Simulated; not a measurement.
The system is FeSb2.

```xyz
6
Lattice="5.8230 0.0000 0.0000 0.0000 6.5230 0.0000 0.0000 0.0000 3.1940" Properties=species:S:1:pos:R:3 pbc="T T T"
Sb    1.8156    0.9374    1.5970
Sb    4.0074    5.5856    1.5970
Sb    4.7271    2.3241    0.0000
Sb    1.0959    4.1989    0.0000
Fe    2.9115    3.2615    1.5970
Fe    0.0000    0.0000    0.0000
```

Base run:

- Program: an electronic-structure code
- Functional: PBEsol
- Potentials or basis: built-in PAW
- Cutoff: 420 eV (not typed: the program's choice for these potentials)
- k mesh: 4 × 4 × 7
- Occupations: fermi-dirac, width 0.05 eV
- Spin: collinear spin, ferromagnetic start
- Starting moments: [0.0, 0.0, 0.0, 0.0, 4.5, 4.5] μB
- Fixed moment: 9 μB

Its results: pressure 15.2 GPa; site moments Sb +0.23; Fe +3.17 μB; largest force 0.404 eV/Å.

Q: The run is repeated on the same cell with these changes: fixed moment from 9 μB to 1.5 μB; moments at the start from [0.0, 0.0, 0.0, 0.0, 4.5, 4.5] to [0.0, 0.0, 0.0, 0.0, 0.75, 0.75]. What comes out?

A: Pressure -3.5 GPa; site moments Sb -0.03; Fe +0.91 μB; largest force 0.430 eV/Å.

Caveats: the total moment is fixed, so each spin has its own Fermi level; only a ferromagnetic start was run, and an antiferromagnetic order may lie lower in energy; the PAW data sets come from PBE, with cores solved anew for the run's functional, which leaves a small shift of forces and pressure; the thresholds are loose for stress.

Of two timed runs behind this (PBEsol single point; inputs of 6 atoms), the shorter took 22 s of wall time and the longer 34 s, on 2 threads of Arm Neoverse V1. Launch command: `dft run input.yaml --threads 2 --pin off --max-ram 5632MiB --backend cpu --events-out ev --progress --plain --runs-dir out`. The hosts were shared, and the program was a development build.
